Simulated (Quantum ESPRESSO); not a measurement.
## NaBi under changes of volume

One of the cells (28.218 Å³/atom); the others are scaled copies at fixed shape and fractional positions:

```
CELL_PARAMETERS angstrom
3.40520 0.00000 0.00000
0.00000 3.40520 0.00000
0.00000 0.00000 4.86714
ATOMIC_POSITIONS crystal
Bi 0.00000 0.00000 0.00000
Na 0.50000 0.50000 0.50000
```

The cell is a database's computed one.

```yaml
Program: Quantum ESPRESSO 7.5
Functional: PBE
Potentials_or_basis: SSSP 1.3 efficiency PBE
Cutoff: 748 eV
Density_cutoff: 5987 eV
k_mesh: 8 × 8 × 6
Occupations: fermi-dirac, width 0.05 eV
Spin: no spin polarisation
```

| volume (Å³/atom) | energy over the lowest point (meV/atom) | pressure (GPa) |
| --- | --- | --- |
| 26.525 | 22.81 | 3.2 |
| 27.090 | ? | ? |
| 27.654 | 6.08 | 1.5 |
| 28.218 | 1.85 | 0.8 |
| 28.783 | 0.00 | 0.1 |
| 29.347 | 0.30 | -0.4 |
| 29.911 | 2.53 | -0.9 |

Problem. What does the run at 27.090 Å³/atom give?

Solution. Energy over the lowest point 12.97 meV/atom; pressure 2.3 GPa.

Worked out: A Birch-Murnaghan fit of order 3 (a polynomial in V^(-2/3)) to the other rows has its minimum at 28.98 Å³/atom with B0 = V·E''(V) = 30 GPa and B' = 4.4 at fixed shape and positions, which overstates the stiffness. It gives 12.96 meV/atom at 27.090 Å³/atom, against the run's 12.97, and -dE/dV = 2.4 GPa, against 2.3.

Energies are extrapolated to zero smearing.

Time and hardware: 7 timed runs behind this (PBE single point; inputs of 2 atoms) needed 41 to 44 s of wall time each (median 43 s), on one thread of Arm Neoverse V1. Launch command: `OMP_NUM_THREADS=1 pw.x -in pw.in > pw.out`. The hosts were shared, so the times are rough.
